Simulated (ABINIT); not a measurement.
The system is GaAs.

```xyz
4
Lattice="3.9936 0.0000 0.0000 -1.9968 3.4586 0.0000 0.0000 0.0000 6.5861" Properties=species:S:1:pos:R:3 pbc="T T T"
As    1.9968    1.1529    5.7564
As    0.0000    2.3057    2.4633
Ga    1.9968    1.1529    3.2929
Ga    0.0000    2.3057    6.5860
```

Measurements of this composition are mostly on another form, of space group No. 216.

Base run:

- Program: ABINIT 10.8.3 (patched build)
- Functional: PBE
- Potentials or basis: JTH PAW PBE v2.0
- Cutoff: 463 eV
- k mesh: 8 × 8 × 4
- Occupations: fermi-dirac, width 0.05 eV
- Spin: no spin polarisation

Its results: band gap on the k mesh 0.46 eV, direct; pressure 2.7 GPa; largest force 0.017 eV/Å.

The run is repeated on the same cell with these changes: functional from PBE to PBEsol. What comes out?

Band gap on the k mesh 0.39 eV, direct; pressure -0.3 GPa; largest force 0.010 eV/Å.

PBEsol binds more tightly than PBE, so the same cell stands under less pressure.

Caveats: the PAW data sets were made with another functional, which shifts forces and pressure a little (some runs).

Wall time of the runs with 4 atoms in the input: PBE single point, 45 s; PBEsol band structure, 2.1 min. They ran on one thread of AMD EPYC 9R45 (Zen 5). Launch command: `abinit run.abi > log 2>&1`. The times give a sense of scale, and aren't a controlled comparison. The hosts were shared, so the times are rough.
